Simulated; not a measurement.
All numbers below come from DFT PBE, scalar-relativistic, plane waves, PAW. Settings: cutoff 420 eV, Γ-centred meshes spaced at most about 0.3 Å⁻¹ (2π included), Gaussian smearing. No spin polarisation.

All energies are static (0 K, no zero-point motion).

Two forms of CaHCl were relaxed alike.

1.

```cif
data_structure
_symmetry_space_group_name_H-M 'I4/mmm'
_symmetry_Int_Tables_number 139
_cell_length_a 3.6454
_cell_length_b 3.6454
_cell_length_c 17.3613
_cell_angle_alpha 90.000
_cell_angle_beta 90.000
_cell_angle_gamma 90.000
_cell_volume 230.71
loop_
_atom_site_label
_atom_site_type_symbol
_atom_site_symmetry_multiplicity
_atom_site_Wyckoff_symbol
_atom_site_fract_x
_atom_site_fract_y
_atom_site_fract_z
_atom_site_occupancy
Ca1 Ca 4 e 0.50000 0.50000 0.08844 1
H1 H 4 c 0.50000 0.00000 0.00000 1
Cl1 Cl 4 e 0.50000 0.50000 0.34228 1
```

2.

```cif
data_structure
_symmetry_space_group_name_H-M 'P6_3/mmc'
_symmetry_Int_Tables_number 194
_cell_length_a 3.8454
_cell_length_b 3.8454
_cell_length_c 8.1695
_cell_angle_alpha 90.000
_cell_angle_beta 90.000
_cell_angle_gamma 120.000
_cell_volume 104.62
loop_
_atom_site_label
_atom_site_type_symbol
_atom_site_symmetry_multiplicity
_atom_site_Wyckoff_symbol
_atom_site_fract_x
_atom_site_fract_y
_atom_site_fract_z
_atom_site_occupancy
Ca1 Ca 2 c 0.33333 0.66667 0.25000 1
H1 H 2 d 0.33333 0.66667 0.75000 1
Cl1 Cl 2 a 0.00000 0.00000 0.00000 1
```

**Question.** Which form is favoured at zero pressure, and by what margin per atom?

**Answer.** Cell 2 is lower, by 41 meV/atom. Cell 1 has space group I4/mmm (No. 139), 19.2 Å³/atom and a gap of 2.76 eV on its mesh; cell 2 has space group P6_3/mmc (No. 194), 17.4 Å³/atom and a gap of 3.73 eV. Counting Cl or H atoms around Ca (for each partner element, those within 1.25 times its shortest distance or 1.15 times the sum of covalent radii, where it is the nearest in units of that sum or under 1.3), cell 1 has Ca 8 and cell 2 has Ca 9. In cell 1, around Ca lie 4 H at 2.38 Å and 4 Cl at 2.84 Å; around H lie 4 Ca at 2.38 Å and 4 H at 2.58 Å; Cl has 4 Ca at 2.84 Å. In cell 2, around Ca lie 3 H at 2.22 Å and 6 Cl at 3.02 Å; H has 3 Ca at 2.22 Å and 6 Cl at 3.02 Å; Cl is surrounded by 6 Ca at 3.02 Å and 6 H at 3.02 Å. Both come from invented guesses. The lowest form computed isn't among them: it has space group P4/nmm (No. 129), 18.1 Å³/atom, is reached from a cell as deposited in COD and lies 69 meV/atom below the best shown.

No dispersion correction is applied, so the spacing and binding between layers, chains or molecules are poorly described (I4/mmm), and this can change margins and order among such cells. Kohn–Sham gaps at this level usually fall short of measured ones. With hydrogen, zero-point motion can shift such differences by 10 meV/atom or more. Cells relaxed within their symmetry can be saddle points. Some structure types and database cells were kept out of the candidates from the start, so a known form may be missing.
